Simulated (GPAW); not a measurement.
# FeAs2 (Lollingite) (Pnnm) in GPAW: further runs

The runs below take FeAs2 (Lollingite) through equation of state, band structure, with LDA, PBEsol.

Everything below comes from runs of GPAW 26.7.0. Logs are shortened: lines on timing, memory, paths and dates and some standing lists are left out, and cuts for length are marked. The log counts tension as positive stress, the text compression.

## (1) Starting point

It takes space group Pnnm (No. 58, orthorhombic). Conventional cell: a = 5.301 Å, b = 5.986 Å, c = 2.882 Å, α = 90.00°, β = 90.00°, γ = 90.00°. As (site symmetry m) has 3 Fe at 2.36 to 2.39 Å and 1 As at 2.49 Å as nearest neighbours. Fe (site symmetry 2/m) is surrounded by 6 As at 2.36 to 2.39 Å.

## (2) Equation of state, LDA, collinear spin, ferromagnetic start

File run.py:

```python
from ase import Atoms
from ase.eos import EquationOfState
from ase.io import Trajectory
from ase.units import GPa
from ase.parallel import parprint
from gpaw import GPAW, PW

atoms = Atoms(['As', 'As', 'As', 'As', 'Fe', 'Fe'],
              cell=[[5.3012, 0.0, 0.0],
                    [0.0, 5.9858, 0.0],
                    [0.0, 0.0, 2.8822]],
              scaled_positions=[[0.3237, 0.8624, 0.5],
                                [0.6763, 0.1376, 0.5],
                                [0.8237, 0.6376, 0.0],
                                [0.1763, 0.3624, 0.0],
                                [0.5, 0.5, 0.5],
                                [0.0, 0.0, 0.0]],
              pbc=True)
atoms.set_initial_magnetic_moments([0.0, 0.0, 0.0, 0.0, 3.0, 3.0])

traj = Trajectory('eos.traj', 'w')
volumes, energies = [], []
for x in [0.94, 0.96, 0.98, 1.0, 1.02, 1.04, 1.06]:
    a = atoms.copy()
    a.set_cell(atoms.cell * x**(1 / 3), scale_atoms=True)
    calc = GPAW(mode=PW(600),
                xc='LDA',
                kpts={'size': (4, 3, 6), 'gamma': True},
                occupations={'name': 'fermi-dirac', 'width': 0.05},
                nbands=36,
                convergence={'density': 1e-05, 'energy': 1e-05},
                maxiter=150,
                txt=f'eos-{x:.2f}.txt')
    a.calc = calc
    energies.append(a.get_potential_energy(force_consistent=True))
    volumes.append(a.get_volume())
    p = -a.get_stress()[:3].mean() / GPa
    calc.write(f'eos-{x:.2f}.gpw')
    traj.write(a)
    parprint(f'{x:.2f} {volumes[-1]:10.4f} A^3 {energies[-1]:14.6f} eV {p:9.3f} GPa', flush=True)

v0, e0, B = EquationOfState(volumes, energies, eos='birchmurnaghan').fit()
parprint(f'V0 = {v0:.4f} A^3, E0 = {e0:.6f} eV, B0 = {B / GPa:.2f} GPa')
```

Potentials or basis: the program's PAW data sets (release 1.2.1) made for this functional, pw.

The run is started by

```sh
OMP_NUM_THREADS=1 mpirun -n 4 gpaw python run.py
```

Log:

```text
__  _  _
 | _ |_)|_||  |
 |__||  | ||/\| - 26.7.0

Input parameters:
  mode=PW(ecut=600.0),
  convergence={'density': 1e-05, 'energy': 1e-05},
  kpts=MonkhorstPack(size=(4, 3, 6), gamma=True),
  maxiter=150,
  nbands=36,
  occupations=Occupations(name='fermi-dirac', width=0.05),
  xc=XC(name='LDA')

Diagonalizing LCAO Hamiltonian
Converting LCAO to pw mode
     .------------.
    /|            |
   / |   As       |
  /  .----Fe------.
 *  /         As /
 | /      As    /
 |/  As        /
 Fe-----------*

Atoms  # Å, Bohr magnetons
|   | symbol |        x |        y |        z |    initial magnetic moments |
|---|--------|----------|----------|----------|-----------------------------|
| 0 |     As | 1.680968 | 5.056774 | 1.411682 | ( 0.0000,  0.0000,  0.0000) |
| 1 |     As | 3.512014 | 0.806832 | 1.411682 | ( 0.0000,  0.0000,  0.0000) |
| 2 |     As | 4.277459 | 3.738636 | 0.000000 | ( 0.0000,  0.0000,  0.0000) |
| 3 |     As | 0.915523 | 2.124971 | 0.000000 | ( 0.0000,  0.0000,  0.0000) |
| 4 |     Fe | 2.596491 | 2.931803 | 1.411682 | ( 0.0000,  0.0000,  3.0000) |
| 5 |     Fe | 0.000000 | 0.000000 | 0.000000 | ( 0.0000,  0.0000,  3.0000) |

Unit cell  # Å
| periodic |        x |        y |        z |  lengths |    angles |
|----------|----------|----------|----------|----------|-----------|
|      yes | 5.192982 | 0.000000 | 0.000000 | 5.192982 | 90.000000 |
|      yes | 0.000000 | 5.863607 | 0.000000 | 5.863607 | 90.000000 |
|      yes | 0.000000 | 0.000000 | 2.823363 | 2.823363 | 90.000000 |

Number of symmetries: 4
Symmetry operations  # r_c * U_cc + t_c -> r_c
|   | kind |            matrix            |
|---|------|------------------------------|
| 0 |  E   |  1, 0, 0,  0, 1, 0,  0, 0, 1 |
| 1 |  σ   |  1, 0, 0,  0, 1, 0,  0, 0,-1 |
| 2 |  C2  | -1, 0, 0,  0,-1, 0,  0, 0, 1 |
| 3 |  i   | -1, 0, 0,  0,-1, 0,  0, 0,-1 |

BZ-sampling:
  Number of BZ points: 72
  Number of IBZ points: 28

  Monkhorst-Pack size: [4, 3, 6]
  Monkhorst-Pack shift: [0.125, 0.0, 0.08333333333333333]

K-points  # in reciprocal-cell coordinates
|     |                                coordinates |     weight |
|-----|--------------------------------------------|------------|
|   0 | (  0.00000000,   0.00000000,   0.00000000) | 0.01388889 |
|   1 | (  0.00000000,   0.00000000,   0.16666667) | 0.02777778 |
|   2 | (  0.00000000,   0.00000000,   0.33333333) | 0.02777778 |
|   3 | (  0.00000000,   0.00000000,   0.50000000) | 0.01388889 |
|   4 | (  0.00000000,   0.33333333,   0.00000000) | 0.02777778 |
|   5 | (  0.00000000,   0.33333333,   0.16666667) | 0.05555556 |
|   6 | (  0.00000000,   0.33333333,   0.33333333) | 0.05555556 |
|   7 | (  0.00000000,   0.33333333,   0.50000000) | 0.02777778 |
|   8 | (  0.25000000,  -0.33333333,   0.00000000) | 0.02777778 |
|   9 | (  0.25000000,  -0.33333333,   0.16666667) | 0.05555556 |
| ... |                                            |            |
|  27 | (  0.50000000,   0.33333333,   0.50000000) | 0.02777778 |

Plane wave coefficients: 2894
Cutoff: 600.0 eV

[... 67 lines left out ...]

    Using partial waves for Fe as LCAO basis

Reference energy: -314795.510037  # eV

eigensolver:
  PPCG
  Converge bands: occupied
  niter=2

density mixing:
  MSR1-Mixer
  Pratt-step length: 0.05
  Maximum mixing coefficient: 0.75
  Old densities: 10
  SVD Regularization: 0.005
  Good broyden scale: 1.0
  Trust region scale: 1.0
  Backstep threshold: 4.0
  History deletion threshold: 6.0
  Fourier metric: weight=20.0, sigma=0.015

occupation numbers:
  Fermi-Dirac:
    width: 0.0500  # eV

poisson solver:
  ecut: 4800.0  # eV

xc functional:
  name: None

convergence criteria:
- Maximum integral of absolute [dens]ity change: 1e-05 electrons / valence electron
- Maximum [total energy] change in last 3 cyles: 1e-05 eV / valence electron
- Maximum integral of absolute [eigenst]ate change: 4e-08 eV^2 / valence electron
maximum number of iterations: 150

SCF iterations
|iter     | |      energy | eigst |  dens |  magmom |
|---------|-|-------------|-------|-------|---------|
|iter:   1| |  -44.975051 | +0.60 |       |  +6.0067|
|iter:   2| |  -43.679979 | -1.27 | -0.56 |  +5.7832|
|iter:   3| |  -43.303152 | -1.87 | -0.67 |  +5.0094|
|iter:   4| |  -43.475265 | -2.20 | -0.83 |  +3.4952|
|iter:   5| |  -44.904472 | -1.65 | -1.12 |  +1.8554|
|iter:   6| |  -44.430054 | -1.55 | -0.98 |  +1.5635|
|iter:   7| |  -44.242246 | -1.84 | -1.09 |  +0.4082|
|iter:   8| |  -44.228729 | -2.09 | -1.21 |  -0.2408|
|iter:   9| |  -44.233623 | -2.70 | -1.59 |  -0.3721|
|iter:  10| |  -44.236113 | -3.03 | -1.83 |  +0.0589|
|iter:  11| |  -44.237245 | -3.93 | -2.29 |  -0.0173|
|iter:  12| |  -44.237279 | -4.97 | -2.85 |  -0.0080|
|iter:  13| |  -44.237279c| -5.57 | -3.16 |  +0.0047|
|iter:  14| |  -44.237259c| -5.73 | -3.46 |  -0.0019|
|iter:  15| |  -44.237275c| -6.34 | -3.45 |  -0.0020|
|iter:  16| |  -44.237282c| -6.63 | -3.80 |  +0.0017|
|iter:  17| |  -44.237279c| -7.45c| -4.05 |  -0.0000|
|iter:  18| |  -44.237278c| -7.65c| -4.69 |  -0.0001|
|iter:  19| |  -44.237278c| -7.86c| -4.54 |  -0.0000|
|iter:  20| |  -44.237278c| -9.11c| -5.33c|  -0.0000|

Converged in 20 steps
Energy contributions relative to reference atoms: (reference = -314795.510037)

Energy contributions:
  Kinetic:          74.496856
  Coulomb:         -63.728586
  Zero:              0.119434
  External:          0.000000
  Xc:              -55.123463
  Entropy:          -0.003038
  Spinorbit:         0.000000
  ----------------------------
  Free energy:     -44.238797
  Extrapolated:    -44.237278

dipole moment: (-12.764150, -14.412520, -25.711525)  # |e|*Ang

Total magnetic moment: (0.000000, 0.000000, -0.000017)

Local magnetic moments
|        x |        y |         z |
|----------|----------|-----------|
| 0.000000 | 0.000000 | -0.000001 |  # As   0
| 0.000000 | 0.000000 | -0.000001 |  # As   1
| 0.000000 | 0.000000 | -0.000004 |  # As   2
| 0.000000 | 0.000000 | -0.000004 |  # As   3
| 0.000000 | 0.000000 |  0.000003 |  # Fe   4
| 0.000000 | 0.000000 |  0.000006 |  # Fe   5

Fermi level: 9.623
Eigenvalues  # (at kpt = [0.000, 0.000, 0.000])
| band index |      eig [eV] | occ [0-1] |      eig [eV] | occ [0-1] |
|------------|---------------|-----------|---------------|-----------|
|          0 |        -5.403 |     1.000 |        -5.403 |     1.000 |
|        ... |               |           |               |           |
|         10 |         7.672 |     1.000 |         7.672 |     1.000 |
|         11 |         8.103 |     1.000 |         8.103 |     1.000 |
|         12 |         8.303 |     1.000 |         8.303 |     1.000 |
|         13 |         8.324 |     1.000 |         8.324 |     1.000 |
|         14 |         8.838 |     1.000 |         8.838 |     1.000 |
|         15 |         9.242 |     1.000 |         9.242 |     1.000 |
[... 8 lines left out ...]
|         24 |        16.064 |     0.000 |        16.063 |     0.000 |
|         25 |        16.383 |     0.000 |        16.383 |     0.000 |
|        ... |               |           |               |           |
|         35 |        21.655 |     0.000 |        21.814 |     0.000 |

Gap: 0.305 eV
Transition (v -> c):
  (s=1, k=5, n=17, [0.00, 0.33, 0.17]) -> (s=1, k=2, n=18, [0.00, 0.00, 0.33])
Direct/indirect transitions are different
Direct gap: 0.533 eV
Transition at: (s=1, k=6, n=17, [0.00, 0.33, 0.33])

Stress tensor  # eV/Ang^3
|         x |         y |         z |
|-----------|-----------|-----------|
| -0.008213 | -0.000000 |  0.000000 |
| -0.000000 | -0.003681 |  0.000000 |
|  0.000000 |  0.000000 | -0.001631 |

# Writing to eos-0.94.gpw (mode='')
```

stdout:

```text
0.94    85.9703 A^3     -44.238797 eV     0.722 GPa
0.96    87.7994 A^3     -44.227572 eV    -2.831 GPa
0.98    89.6286 A^3     -44.178094 eV    -5.981 GPa
1.00    91.4577 A^3     -44.094709 eV    -8.772 GPa
1.02    93.2869 A^3     -43.981216 eV   -11.242 GPa
1.04    95.1161 A^3     -43.841232 eV   -13.430 GPa
1.06    96.9452 A^3     -43.677664 eV   -15.362 GPa
V0 = 86.3797 A^3, E0 = -44.239855 eV, B0 = 173.81 GPa
```

It took 5.8 min on 4 MPI ranks of Arm Neoverse V2, shared host; peak memory 0.39 GiB.

What came out:

```
Equilibrium volume                        : 14.40 Å³/atom
Bulk modulus at fixed shape and positions : 174 GPa
Pressure derivative of the bulk modulus   : 4.7
```

Energy against volume, from the lowest point:
```csv
volume (Å³/atom),energy (meV/atom)
14.328,0.00
14.633,1.87
14.938,10.12
15.243,24.01
15.548,42.93
15.853,66.26
16.158,93.52
```

Caveat: the k mesh is coarse (spacing up to 0.36 Å⁻¹), so the values aren't converged; the cell was scaled at fixed shape and fractional positions, which overstates the stiffness of a crystal with free parameters, most of all of layers and chains.

(Continued in part 2 of 2.)
